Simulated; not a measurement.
# HgS under changes of volume

One of the cells (21.736 Å³/atom); the others are scaled copies at fixed shape and fractional positions:

```
CELL_PARAMETERS angstrom
0.00000 2.79076 2.79076
2.79076 0.00000 2.79076
2.79076 2.79076 0.00000
ATOMIC_POSITIONS crystal
Hg 0.00000 0.00000 0.00000
S 0.50000 0.50000 0.50000
```

Measurements of this composition are mostly on another form, of space group No. 152.

| Item | Value |
| --- | --- |
| Program | unnamed code |
| Functional | exchange-only PBE |
| Potentials or basis | built-in PAW |
| Cutoff | 420 eV (not typed: the program's choice for these potentials) |
| k mesh | 8 × 8 × 8 |
| Occupations | fermi-dirac, width 0.05 eV |
| Spin | no spin polarisation |

```tsv
volume (Å³/atom)	energy over the lowest point (meV/atom)	pressure (GPa)
20.431	?	?
20.866	158.05	16.3
21.301	116.78	14.2
21.736	80.85	12.3
22.170	49.72	10.7
22.605	22.91	9.2
23.040	0.00	7.8
```

Task: What does the run at 20.431 Å³/atom give?

Result: Energy over the lowest point 205.23 meV/atom; pressure 18.6 GPa.

Worked out: A Birch-Murnaghan fit of order 3 (a polynomial in V^(-2/3)) to the other rows has no minimum within the range. It gives 205.18 meV/atom at 20.431 Å³/atom, against the run's 205.23, and -dE/dV = 18.5 GPa, against 18.6.

Energies are extrapolated to zero smearing.

Caveats: the PAW data sets come from PBE, with cores solved anew for the run's functional, which leaves a small shift of forces and pressure.

Run times: 7 timed runs behind this (inputs of 2 atoms) needed 0.47 to 0.6 s of wall time each (median 0.48 s), on 2 threads of Intel Xeon Platinum 8581C (Emerald Rapids). Launch command: `dft run input.yaml --threads 2 --pin off --max-ram 5120MiB --backend cpu --events-out ev --progress --plain --runs-dir out`. The hosts were shared with other jobs. The program was a development build.
